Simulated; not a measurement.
**Straining BIr**

Computed with DFT PBE, scalar-relativistic, plane waves, PAW. (420 eV cutoff, 15×15×16 k-mesh, Gaussian smearing of 0.10 eV, no spin polarisation)

Starting point, cell and atoms relaxed:

```xyz
2
Lattice="3.0465 0.0000 0.0000 -1.5233 2.6383 0.0000 0.0000 0.0000 2.7129" Properties=species:S:1:pos:R:3 pbc="T T T"
B     0.0000    1.7589    1.3564
Ir    0.0000    0.0000    0.0000
```

Deformation: biaxial strain in the a-b plane, with the length and tilt of c and the atoms relaxed, all within the symmetry that the strain leaves. Energies are extrapolated to zero smearing. Stress is positive in compression, on the Cartesian axes of the cell above.

Spin–orbit coupling is left out, which can shift energies with elements as heavy as these.

Strains computed: -4.5, -3.0, -1.5, +1.5, +3.0, +4.5 %.

Task: At which strain does the energy stand 9.3 meV/atom over the relaxed crystal with σxx = 9.02, σyy = 9.02, σzz = 0.00 GPa?

Result: -1.5 %.

Wall-clock times with 2 atoms in the input, where recorded: PBE single point, 9.9 s; PBE cell relaxation (6 runs), 37 to 67 s each. They ran on one thread (processor not recorded). Each time covers all that its run computed. The program was a development build.
